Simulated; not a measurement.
Clusters are cut from relaxed bulk NbC (Fm-3m, 11.28 Å³/atom, gap on the mesh 0.00 eV) and relaxed in a periodic box with vacuum; the excess energy counts from that bulk.

These are results of DFT PBE, scalar-relativistic, plane waves, PAW, not measurements.

Settings: cutoff 420 eV, Γ-centred mesh 1×1×1 on the computed 8-atom cell, Gaussian smearing of 0.05 eV; collinear spin from starting moments 1.2 1.2 1.2 0.4 1.2 0.4 0.4 0.4 μB.

Start (Nb4C4, sphere cut, shaken):

```
CELL_PARAMETERS angstrom
10.70000 0.00000 0.00000
0.00000 11.00000 0.00000
0.00000 0.00000 13.60000
ATOMIC_POSITIONS crystal
Nb 0.40130 0.38448 0.32766
Nb 0.39718 0.40348 0.67198
Nb 0.38412 0.59983 0.50842
C 0.61403 0.59124 0.49811
Nb 0.59212 0.39820 0.50109
C 0.40903 0.39037 0.50460
C 0.38615 0.59906 0.33138
C 0.39538 0.59543 0.67311
```

Problem. What does the relaxation give?

Solution. The free energy falls by 1056 meV/atom.

- excess energy (eV per host atom): 2.420
- gap on the mesh (eV): 0.88
- highest filled level or Fermi level under vacuum (eV): 4.10
- size of the moment (μB per cell): 0.00

Relaxed structure:
```xyz
8
Lattice="10.7000 0.0000 0.0000 0.0000 11.0000 0.0000 0.0000 0.0000 13.6000" Properties=species:S:1:pos:R:3 pbc="T T T"
Nb    4.4164    4.5671    4.8664
Nb    4.4541    4.6068    8.8135
Nb    4.5654    6.6277    6.8182
C     6.5029    6.2985    6.8017
Nb    6.3524    4.4254    6.8231
C     4.2257    4.3623    6.8442
C     3.8724    6.3284    4.9160
C     3.9094    6.3669    8.7393
```

Each run keeps its start's symmetry and one magnetic start, so lower states can exist.

Time: 98 s on 4 threads of Intel(R) Xeon(R) Platinum 8488C (Sapphire Rapids), on a shared host, peak memory 1.3 GiB.